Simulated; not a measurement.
SnAu5, 6 atoms in the cell. The typed cell holds 6 atoms: a = 5.610 Å, b = 5.610 Å, c = 5.610 Å, α = 53.98°, β = 53.98°, γ = 53.98°.  The cell isn't the ideal one: atoms moved at random, drawn with an rms of 0.05 Å.

| Quantity | Value |
| --- | --- |
| Program | unnamed code |
| Task | single point |
| Functional | PBE |
| Potentials or basis | built-in PAW |
| Cutoff | 420 eV (not typed: the program's choice for these potentials) |
| k mesh | 6 × 6 × 6 |
| Occupations | fermi-dirac, width 0.05 eV |
| Spin | no spin polarisation |

Potentials or basis: built-in PAW.

Launch:

```bash
$ dft run input.yaml --threads 2 --pin off --max-ram 5120MiB --backend cpu --events-out ev --progress --plain --runs-dir out
```

Hardware: 2 threads of Arm Neoverse V1 (shared host).

How long does it take, and how much memory?

Run time: 54 s on 2 threads of Arm Neoverse V1, with other jobs on the host, peak memory 0.76 GiB. Counts: scf iterations 6, plane waves 2121, k points 112, bands 66.
